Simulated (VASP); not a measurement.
# Self-consistent run: which electronic threshold (eV) is enough?

VASP 6.6.1, self-consistent run with PBE. Wanted: stress within 0.2 GPa.

For each material the setting was tightened step by step while the others stayed fixed. A value counts as enough if it and every tighter one keep the quantity within half of the tolerance of the tightest run.

| Material | Electronic threshold (eV) |
|---|---|
| Rh (I4/mmm) | 1e-7 |
| In (P-3m1) | 1e-5 |
| Sc (I4/mmm) | 1e-5 |
| MoTe₂ (P3m1) | 1e-5 |
| CaSe (I4mm) | 0.0001 |
| AgBr (I4mm) | 0.0001 |

Cost: 6 timed runs behind this (PBE relaxation) needed 6 to 31 min of wall time each (median 17 min), on 1 to 2 MPI ranks of various AMD EPYC and Intel Xeon processors. The hosts were shared with other jobs, which can slow a run.
